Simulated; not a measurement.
# Calculated gradients around a point defect for CdTe with oxygen replacing Te

Defect: oxygen replacing Te, neutral cell, 54 atoms; a supercell of CdTe (zinc blende type, F-43m) built from a structure deposited in the COD, with the ions relaxed around the defect (PBE).

Space group F-43m (No. 216); a = 18.8400 Å.

| site | Wyckoff | site symmetry | x | y | z |
| --- | --- | --- | --- | --- | --- |
| Cd1 | 16e | .3m | 0.4321 | 0.0679 | 0.4321 |
| Cd3 | 24g | 2.mm | 0.7500 | 0.0824 | 0.7500 |
| Cd5 | 48h | ..m | 0.7479 | 0.9160 | 0.5840 |
| Cd14 | 4d | -43m | 0.7500 | 0.7500 | 0.7500 |
| Cd18 | 16e | .3m | 0.0823 | 0.5823 | 0.9177 |
| O | 4a | -43m | 0.5000 | 0.0000 | 0.5000 |
| Te29 | 48h | ..m | 0.6623 | 0.0034 | 0.6623 |
| Te32 | 16e | .3m | 0.8335 | 0.8335 | 0.6665 |
| Te36 | 16e | .3m | 0.1662 | 0.6662 | 0.8338 |
| Te42 | 24f | 2.mm | 0.0000 | 0.6682 | 0.0000 |

One atom of each set is listed; the run and its k-mesh use a cell of 54 atoms with edges of 13.32, 13.32, 13.32 Å.

The numbers come from a DFT calculation (PBE, plane waves and PAW (field gradients read without the response of the frozen cores, which leaves them typically 4 to 6 % off), scalar-relativistic, 420 eV cutoff, Γ-centred 2×2×2 k-points, Fermi–Dirac smearing 0.01 eV).

V_zz is the principal component of the electric field gradient with the largest magnitude, η = (V_xx − V_yy)/V_zz and C_Q = eQV_zz/h.

Moments used: Q(17O) = -25.58 mb. A dash for C_Q marks nuclei without such a moment.

Task: List the sites by distance from the defect with their parameters.

Result: The run is not spin-polarised.

| site | atoms alike | distance (Å) | V_zz (10²¹ V/m²) | η | C_Q (MHz) |
| --- | --- | --- | --- | --- | --- |
| O | 1 | 0.00 | 0.00 | – | 0 |
| Cd1 | 4 | 2.22 | -3.85 | 0.00 | – |
| Te29 | 12 | 4.32 | 10.48 | 0.21 | – |
| Cd5 | 12 | 5.18 | -0.75 | 0.88 | – |
| Te42 | 6 | 6.25 | 0.81 | 0.19 | – |
| Cd3 | 6 | 6.84 | -2.18 | 0.48 | – |
| Te32 | 4 | 7.69 | -2.27 | 0.00 | – |
| Te36 | 4 | 7.69 | -2.59 | 0.00 | – |
| Cd14 | 1 | 8.16 | 0.00 | – | – |
| Cd18 | 4 | 8.17 | 1.05 | 0.00 | – |

In the pure host every site is cubic and has no gradient, so all of these come from the defect and its images.

The impurity has 4 Cd at 2.22 Å.

The defect repeats with the cell of 54 atoms, so it feels its images. Cd3, Te32, Te36, Cd14 and Cd18 lie about as near to a second image as to the first, so V_zz and η there (zeros too) aren't those beside a lone defect. The relaxation keeps the site symmetry -43m of the start, so the impurity can't leave its site; a start off the site could end lower. The gap on the mesh is only 0.23 eV, so the electronic state itself may be unsound. Without spin–orbit coupling the gradients at and beside Te can be off by some per cent, at some sites by far more. With a gap of 0.2 eV on this mesh, small gradients can still move by 0.1 × 10²¹ V/m² or more as the k-mesh gets denser. The cell keeps the host's lattice, and with the defect in it the PBE pressure is 6 GPa. Where η is near 1 the sign of V_zz means little.

The relaxation (6 steps) took 4 min of wall time (15 min of CPU time) and 5.8 GiB at its peak, on 4 threads of Intel Xeon 6975P-C (Granite Rapids) (x86_64; 16 cores open to the job, memory cap 8.0 GiB, no GPU), a shared host with a load of 0.6 a core.
